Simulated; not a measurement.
# TaC (Fm-3m): a series of runs, part 2 of 2

Earlier steps stand in the parts before.

## 3. Band structure, PBEsol, spin-orbit coupling, no magnetisation

File input.yaml:

```yaml
crystal:
  lattice:
    - [0.0, 2.223, 2.223]
    - [2.223, 0.0, 2.223]
    - [2.223, 2.223, 0.0]
  atoms:
    - { symbol: Ta, position: [0.0, 0.0, 0.0] }
    - { symbol: C, position: [0.5, 0.5, 0.5] }
kpoints:
  mp_grid: { grid: [7, 7, 7] }
  band_path:
    path:
      - [0.0, 0.0, 0.0]
      - [0.5, 0.0, 0.5]
      - [0.5, 0.25, 0.75]
      - [0.375, 0.375, 0.75]
      - [0.0, 0.0, 0.0]
      - [0.5, 0.5, 0.5]
      - [0.625, 0.25, 0.625]
      - [0.5, 0.25, 0.75]
    npoints: 12
scf:
  occupations: { method: fermi_dirac, width: 0.05 }
hamiltonian:
  xc: pbesol
  pseudopotentials: { kind: all_electron, lapw: { basis_error: 0.001 } }
magnetization:
  noncollinear: true
  spin_orbit: true
output:
  forces: true
  stress: true
  eigenvalues: true
```

Potentials or basis: all-electron LAPW, relativistic spinors.

Launch:

```bash
> dft run input.yaml --threads 1 --pin off --max-ram 3072MiB --backend cpu --events-out ev --progress --plain --runs-dir out
```

Output:

```text
Warning: RAYON_NUM_THREADS=1 ignored (pool sized by the plan → 1); use --threads N
LAPW: plane waves up to 9.312 Å⁻¹, error target 1.0e-3 eV per atom; Dirac's equation on spinors; C in spheres of 0.912 Å, 6 of its electrons in bands; Ta in spheres of 1.311 Å, 43 of its electrons in bands (how accurate: hamiltonian.pseudopotentials.lapw.basis_error, Limitations)
[... 61 lines left out ...]
  P = ⅓ Tr σ = -2.0650 GPa (-20.650 kbar)
--- Band table (eV; the first three rows and the last of 20) ---
  k-point 0: bands = ["-415.7425", "-415.7425", "-352.7379", "-352.7379", "-352.7379", "-352.7379", "-239.3873", "-239.3873", "-198.9390", "-198.9390", "-198.9390", "-198.9390", "-187.3654", "-187.3654", "-187.3628", "-187.3628", "-187.3628", "-187.3628", "-43.4077", "-43.4077", "-16.1871", "-16.1871", "-7.3388", "-7.3388", "-7.3388", "-7.3388", "3.7475", "3.7475", "3.7475", "3.7475", "3.7556", "3.7556", "5.7048", "5.7048", "5.7293", "5.7293", "5.7413", "5.7413", "5.7413", "5.7413", "10.3349", "10.3349", "23.6284", "23.6284", "23.6284", "23.6284", "24.0004", "24.0004", "24.5332", "24.5332", "24.7615", "24.7615", "24.7615", "24.7615", "25.8448", "25.8448", "25.8448", "25.8448", "31.7827", "31.7827"]
  k-point 1: bands = ["-415.7425", "-415.7425", "-352.7379", "-352.7379", "-352.7379", "-352.7379", "-239.3873", "-239.3873", "-198.9390", "-198.9390", "-198.9390", "-198.9390", "-187.3654", "-187.3654", "-187.3628", "-187.3628", "-187.3628", "-187.3628", "-43.3986", "-43.3986", "-16.2198", "-16.2198", "-7.4709", "-7.4709", "-7.3566", "-7.3566", "3.7477", "3.7477", "3.7483", "3.7483", "3.7553", "3.7553", "5.7081", "5.7081", "5.7300", "5.7300", "5.7393", "5.7393", "5.7397", "5.7397", "10.9061", "10.9061", "21.8292", "21.8292", "22.3339", "22.3339", "22.4678", "22.4678", "24.5350", "24.5350", "24.5921", "24.5921", "25.5832", "25.5832", "28.4197", "28.4197", "28.4442", "28.4442", "32.7524", "32.7524"]
  k-point 2: bands = ["-415.7425", "-415.7425", "-352.7379", "-352.7379", "-352.7379", "-352.7379", "-239.3873", "-239.3873", "-198.9390", "-198.9390", "-198.9390", "-198.9390", "-187.3654", "-187.3654", "-187.3628", "-187.3628", "-187.3628", "-187.3628", "-43.3780", "-43.3780", "-16.2938", "-16.2938", "-7.7514", "-7.7514", "-7.3962", "-7.3962", "3.7481", "3.7481", "3.7504", "3.7504", "3.7546", "3.7546", "5.7138", "5.7138", "5.7288", "5.7288", "5.7356", "5.7356", "5.7418", "5.7418", "12.4012", "12.4012", "19.2646", "19.2646", "20.5984", "20.5984", "20.7182", "20.7182", "25.9078", "25.9078", "25.9907", "25.9907", "26.5215", "26.5215", "31.8037", "31.8037", "31.8371", "31.8371", "33.7003", "33.7003"]
  k-point 19: bands = ["-415.7425", "-415.7425", "-352.7379", "-352.7379", "-352.7379", "-352.7379", "-239.3873", "-239.3873", "-198.9390", "-198.9390", "-198.9390", "-198.9390", "-187.3654", "-187.3654", "-187.3628", "-187.3628", "-187.3628", "-187.3628", "-43.3440", "-43.3440", "-16.4089", "-16.4089", "-7.9314", "-7.9314", "-7.7231", "-7.7231", "3.7499", "3.7499", "3.7527", "3.7527", "3.7537", "3.7537", "5.7250", "5.7250", "5.7282", "5.7282", "5.7352", "5.7352", "5.7376", "5.7376", "13.4356", "13.4356", "19.1177", "19.1177", "20.0816", "20.0816", "20.6741", "20.6741", "25.9165", "25.9165", "27.3461", "27.3461", "29.2478", "29.2478", "30.7878", "30.7878", "31.9078", "31.9078", "37.2260", "37.2260"]
```

bands.tsv:

```text
[... 97 lines left out ...]
```

Run time: 73 s. Hardware: 1 thread of Arm Neoverse V2, shared host; peak memory 0.46 GiB.

What came out:

* Free energy: -426058.9190 eV
* Pressure: -2.1 GPa
* Band gap along the path: none (metal or under the smearing width)

Levels at the corners of the path, in eV from the Fermi level:
```csv
point,band 46,band 47,band 48,band 49,band 50,band 51
Γ,-1.46,-1.09,-1.09,-0.56,-0.56,-0.33
X,-4.57,-1.86,-1.86,-1.44,-1.44,2.67
W,-5.27,-4.68,-4.68,1.66,1.66,1.68
K,-4.87,-3.75,-3.75,-0.56,-0.56,3.19
Γ,-1.46,-1.09,-1.09,-0.56,-0.56,-0.33
L,-5.53,-5.40,-5.40,2.75,2.75,2.78
U,-4.87,-3.75,-3.75,-0.56,-0.56,3.19
W,-5.27,-4.68,-4.68,1.66,1.66,1.68
```

Caveat: the k mesh is thin for a metal, which can move the energy by tens of meV per atom.

## 4. Single point, LDA, 10.33 Å³/atom (volume scaled by 0.94)

File input.yaml:

```yaml
crystal:
  lattice:
    - [0.0, 2.1776199197, 2.1776199197]
    - [2.1776199197, 0.0, 2.1776199197]
    - [2.1776199197, 2.1776199197, 0.0]
  atoms:
    - { symbol: Ta, position: [0.0, 0.0, 0.0] }
    - { symbol: C, position: [0.5, 0.5, 0.5] }
kpoints:
  mp_grid: { grid: [10, 10, 10] }
scf:
  occupations: { method: fermi_dirac, width: 0.05 }
hamiltonian:
  xc: lda
  pseudopotentials: { kind: all_electron, lapw: { basis_error: 0.001 } }
output:
  forces: true
  stress: true
  eigenvalues: true
```

Potentials or basis: all-electron LAPW, scalar-relativistic.

Launch:

```bash
> dft run input.yaml --threads 1 --pin off --max-ram 3072MiB --backend cpu --events-out ev --progress --plain --runs-dir out
```

Run time: 14 s. Hardware: 1 thread of Arm Neoverse V1, shared host; peak memory 0.32 GiB.

Results (log left out):

| Quantity | Value |
| --- | --- |
| Free energy | -425349.9395 eV |
| Pressure | 15.1 GPa |
| Band gap on the k mesh | none (metal or under the smearing width) |

## 5. Single point, LDA, 10.55 Å³/atom (volume scaled by 0.96)

Changes to input.yaml since step 4:

```diff
@@ -2,5 +2,5 @@
   lattice:
-    - [0.0, 2.1776199197, 2.1776199197]
-    - [2.1776199197, 0.0, 2.1776199197]
-    - [2.1776199197, 2.1776199197, 0.0]
+    - [0.0, 2.1929557765, 2.1929557765]
+    - [2.1929557765, 0.0, 2.1929557765]
+    - [2.1929557765, 2.1929557765, 0.0]
   atoms:
```

Launch:

```bash
> dft run input.yaml --threads 1 --pin off --max-ram 3072MiB --backend cpu --events-out ev --progress --plain --runs-dir out
```

Run time: 14 s. Hardware: 1 thread of Arm Neoverse V1, shared host; peak memory 0.32 GiB.

The run converged. Its results:

```yaml
Free_energy: -425349.9690 eV
Pressure: 6.6 GPa
Band_gap_on_the_k_mesh: none (metal or under the smearing width)
```

## 6. Single point, LDA, 10.77 Å³/atom (volume scaled by 0.98)

Changes to input.yaml since step 5:

```diff
@@ -2,5 +2,5 @@
   lattice:
-    - [0.0, 2.1929557765, 2.1929557765]
-    - [2.1929557765, 0.0, 2.1929557765]
-    - [2.1929557765, 2.1929557765, 0.0]
+    - [0.0, 2.2080800874, 2.2080800874]
+    - [2.2080800874, 0.0, 2.2080800874]
+    - [2.2080800874, 2.2080800874, 0.0]
   atoms:
```

Potentials or basis: all-electron LAPW, scalar-relativistic.

Launch:

```bash
> dft run input.yaml --threads 1 --pin off --max-ram 3072MiB --backend cpu --events-out ev --progress --plain --runs-dir out
```

It took 13 s on 1 thread of Arm Neoverse V1, shared host; peak memory 0.32 GiB.

Results (log left out):

* Free energy: -425349.9766 eV
* Pressure: -0.9 GPa
* Band gap on the k mesh: none (metal or under the smearing width)

## 7. Single point, LDA, 10.99 Å³/atom

Changes to input.yaml since step 6:

```diff
@@ -2,5 +2,5 @@
   lattice:
-    - [0.0, 2.2080800874, 2.2080800874]
-    - [2.2080800874, 0.0, 2.2080800874]
-    - [2.2080800874, 2.2080800874, 0.0]
+    - [0.0, 2.223, 2.223]
+    - [2.223, 0.0, 2.223]
+    - [2.223, 2.223, 0.0]
   atoms:
```

Launch:

```bash
> dft run input.yaml --threads 1 --pin off --max-ram 3072MiB --backend cpu --events-out ev --progress --plain --runs-dir out
```

It took 13 s on 1 thread of Arm Neoverse V1, shared host; peak memory 0.32 GiB.

It converged, with:

```yaml
Free_energy: -425349.9645 eV
Pressure: -7.8 GPa
Band_gap_on_the_k_mesh: none (metal or under the smearing width)
```

## 8. Single point, LDA, 11.21 Å³/atom (volume scaled by 1.02)

Changes to input.yaml since step 7:

```diff
@@ -2,5 +2,5 @@
   lattice:
-    - [0.0, 2.223, 2.223]
-    - [2.223, 0.0, 2.223]
-    - [2.223, 2.223, 0.0]
+    - [0.0, 2.2377222834, 2.2377222834]
+    - [2.2377222834, 0.0, 2.2377222834]
+    - [2.2377222834, 2.2377222834, 0.0]
   atoms:
```

Launch:

```bash
> dft run input.yaml --threads 1 --pin off --max-ram 3072MiB --backend cpu --events-out ev --progress --plain --runs-dir out
```

Wall time 13 s (1 thread of Arm Neoverse V1, shared host); peak memory 0.32 GiB.

The run converged. Its results:

| Property | Result |
| --- | --- |
| Free energy | -425349.9346 eV |
| Pressure | -13.9 GPa |
| Band gap on the k mesh | none (metal or under the smearing width) |

## 9. Single point, LDA, 11.42 Å³/atom (volume scaled by 1.04)

Changes to input.yaml since step 8:

```diff
@@ -2,5 +2,5 @@
   lattice:
-    - [0.0, 2.2377222834, 2.2377222834]
-    - [2.2377222834, 0.0, 2.2377222834]
-    - [2.2377222834, 2.2377222834, 0.0]
+    - [0.0, 2.2522533547, 2.2522533547]
+    - [2.2522533547, 0.0, 2.2522533547]
+    - [2.2522533547, 2.2522533547, 0.0]
   atoms:
```

Potentials or basis: all-electron LAPW, scalar-relativistic.

Launch:

```bash
> dft run input.yaml --threads 1 --pin off --max-ram 3072MiB --backend cpu --events-out ev --progress --plain --runs-dir out
```

Wall time 13 s (1 thread of Arm Neoverse V1, shared host); peak memory 0.32 GiB.

It converged, with:

| Item | Value |
| --- | --- |
| Free energy | -425349.8888 eV |
| Pressure | -19.4 GPa |
| Band gap on the k mesh | none (metal or under the smearing width) |

## 10. Single point, LDA, 11.64 Å³/atom (volume scaled by 1.06)

Changes to input.yaml since step 9:

```diff
@@ -2,5 +2,5 @@
   lattice:
-    - [0.0, 2.2522533547, 2.2522533547]
-    - [2.2522533547, 0.0, 2.2522533547]
-    - [2.2522533547, 2.2522533547, 0.0]
+    - [0.0, 2.2665993042, 2.2665993042]
+    - [2.2665993042, 0.0, 2.2665993042]
+    - [2.2665993042, 2.2665993042, 0.0]
   atoms:
```

Launch:

```bash
> dft run input.yaml --threads 1 --pin off --max-ram 3072MiB --backend cpu --events-out ev --progress --plain --runs-dir out
```

It took 12 s on 1 thread of Arm Neoverse V1, shared host; peak memory 0.32 GiB.

The run converged. Its results:

```yaml
Free_energy: -425349.8286 eV
Pressure: -24.4 GPa
Band_gap_on_the_k_mesh: none (metal or under the smearing width)
```

## 11. Equation of state, LDA

Potentials or basis: all-electron LAPW, scalar-relativistic.

No new run: the results of the series are fitted here.

What came out:

- Equilibrium volume: 10.74 Å³/atom
- Bulk modulus: 356 GPa
- Pressure derivative of the bulk modulus: 4.2

Energy against volume, from the lowest point:
```tsv
volume (Å³/atom)	energy (meV/atom)
10.326	18.58
10.546	3.81
10.766	0.00
10.985	6.06
11.205	21.00
11.425	43.93
11.645	74.04
```

Spin-orbit coupling is left out, which matters for the levels of Ta. LDA usually gives volumes a few per cent too small.

## 12. The runs side by side

| task | level | potentials or basis | spin | k mesh | cutoff (eV) | pressure (GPa) |
| --- | --- | --- | --- | --- | --- | --- |
| band structure | RPBE | all-electron LAPW, scalar-relativistic | off | 10 × 10 × 10 | 330 | 10.9 |
| band structure | PBEsol | all-electron LAPW, relativistic spinors | SOC, no magnetisation | 7 × 7 × 7 | 330 | -2.1 |
| equation of state | LDA | all-electron LAPW, scalar-relativistic | off | 10 × 10 × 10 | - | - |

Alike in all rows: cell as given; smearing fermi-dirac 0.05 eV; basis error allowed 0.001 eV/atom.

Caveats: spin-orbit coupling is left out, which moves the levels of the heavy elements (some runs); the k mesh is thin for a metal, which can move the energy by tens of meV per atom (some runs).

Compare energies only between runs with the same functional and basis.
